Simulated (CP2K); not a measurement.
Runs of CP2K 2026.2 on GaP. Symmetry: P6_3mc, No. 186, hexagonal system. Conventional cell: a = 3.842 Å, b = 3.842 Å, c = 6.333 Å, α = 90.00°, β = 90.00°, γ = 120.00°. Around Ga (site symmetry 3m) lie 4 P at 2.36 to 2.37 Å. Around P (site symmetry 3m) lie 4 Ga at 2.36 to 2.37 Å. Measurements of this composition are mostly on another form, of space group No. 216.

```tsv
level	potentials or basis	spin	smearing	EPS_DEFAULT	k points reduced by the point group	NGRIDS	points a segment of the path (NPOINTS)	bands added on the path	gap on the mesh (eV)	pressure (GPa)
LDA	GTH_POTENTIALS Ga GTH-PADE-q13, P GTH-PADE-q5; TZVP-MOLOPT-PBE-GTH basis	off	fermi-dirac 0.05 eV	1.0E-10	yes	5	10	2	1.19	-2.5
r2SCAN	POTENTIAL_UZH Ga GTH-SCAN-q13, P GTH-SCAN-q5; TZVP-MOLOPT-SCAN-GTH basis	off	fermi-dirac 0.0259 eV	1.0E-9	yes	5	10	2	(c)	-0.6
PBE	GTH_SOC_POTENTIALS Ga GTH-PBE-q13, P GTH-PBE-q5; TZVP-MOLOPT-PBE-GTH basis	SOC, no magnetisation	fermi-dirac 0.01 eV	1.0E-9	-	4	8	4	-	3.0
PBEsol	POTENTIAL_UZH Ga GTH-PBE-q13, P GTH-PBE-q5; TZVP-MOLOPT-PBE-GTH basis	off	fermi-dirac 0.05 eV	1.0E-9	yes	5	8	2	1.24	(b)
TB-mBJ	POTENTIAL_UZH Ga GTH-PBE-q13, P GTH-PBE-q5; TZVP-MOLOPT-PBE-GTH basis	off	fermi-dirac 0.05 eV	1.0E-9	yes	5	10	2	1.50	-
PBE	POTENTIAL_UZH Ga GTH-PBE-q13, P GTH-PBE-q5; TZVP-MOLOPT-PBE-GTH basis	off	fermi-dirac 0.05 eV	1.0E-10	yes	5	6	6	(a)	3.0
```

Alike in all rows: task band structure; cell as given; k mesh 8 × 8 × 4.

**Question.** Fill in the values left out.

**Answer.** (a) 1.36; (b) 0.4; (c) 1.69.

Caveats: the basis of atomic orbitals isn't converged, which shifts pressures, moduli and gaps; the potentials were made for another functional, which shifts forces and pressure (some runs); this is a model potential without an energy functional, so only levels have meaning (some runs).

A k mesh can miss the band edges, and rows without SOC leave out spin-orbit coupling on Ga.

Wall time of the runs with 4 atoms in the input: PBEsol band structure, 63 s; LDA band structure, 73 s; PBE band structure, 74 s; PBE band structure with spin-orbit coupling, 1.9 min; r2SCAN band structure, 2.6 min; TB-mBJ band structure, 3.2 min. They ran on 2 threads of Arm Neoverse N1. Launch command: `OMP_NUM_THREADS=2 cp2k.psmp -i gap_bands.inp -o gap_bands.out`. The times give a sense of scale, and aren't a controlled comparison. The hosts were shared with other jobs, which can slow a run.
